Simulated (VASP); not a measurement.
Crystal: AlAs.

```xyz
2
Lattice="0.0000 2.8304 2.8304 2.8304 0.0000 2.8304 2.8304 2.8304 0.0000" Properties=species:S:1:pos:R:3 pbc="T T T"
As    4.2456    4.2456    4.2456
Al    0.0000    0.0000    0.0000
```

Base run:

- Program: VASP 6.6.1
- Functional: HSE03
- Potentials or basis: VASP PAW PBE potentials, release 64 (As, Al)
- Cutoff: 520 eV
- k mesh: 6 × 6 × 6
- Occupations: gaussian, width 0.02 eV
- Spin: no spin polarisation

Its results: band gap on the k mesh 1.93 eV, indirect (least direct gap 2.76 eV); pressure 0.9 GPa.

The run is repeated on the same cell with these changes: functional from HSE03 to PBE0. What comes out?

Band gap on the k mesh 2.75 eV, indirect (least direct gap 3.58 eV); pressure 0.6 GPa.

Caveats: the PAW data sets were made with another functional, which shifts forces and pressure a little.

Time and hardware: of two timed runs behind this (inputs of 2 atoms), the shorter needed 9.6 min of wall time and the longer 12 min, on 4 MPI ranks of Intel Xeon Platinum 8488C (Sapphire Rapids). The hosts were shared with other jobs.
